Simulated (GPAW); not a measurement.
Crystal: TlI.

```
Tl I
1.0
     4.19800    0.00000    0.00000
     0.00000    4.19800    0.00000
     0.00000    0.00000    4.19800
Tl I
1 1
Direct
  0.00000 0.00000 0.00000
  0.50000 0.50000 0.50000
```

Base run:

| Quantity | Value |
| --- | --- |
| Program | GPAW 26.7.0 |
| Functional | PBEsol |
| Potentials or basis | PAW data sets generated in the run's folder for this functional |
| Cutoff | 600 eV |
| Basis | pw |
| k mesh | 6 × 6 × 6 |
| Occupations | fermi-dirac, width 0.05 eV |
| Spin | no spin polarisation |

Its results: band gap on the k mesh 1.49 eV, indirect (least direct gap 1.82 eV).

Q: The run is repeated on the same cell with these changes: functional from PBEsol to TB-mBJ; potentials or basis from PAW data sets generated in the run's folder for this functional to GPAW PAW data sets for LDA (gpaw-data 1.2.1). What comes out?

A: Band gap on the k mesh 2.25 eV, indirect (least direct gap 2.63 eV).

Caveats: spin-orbit coupling is left out, which as a rule narrows the gap of such compounds by several tenths of an eV; a model potential gives levels but no total energy (some runs).

Wall time of the runs with 2 atoms in the input: TB-mBJ single point, 40 s on one thread of Arm Neoverse V2; PBEsol band structure, 59 s on one thread of Arm Neoverse V1. Each time covers all that its run computed. The hosts were shared, so the times are rough.
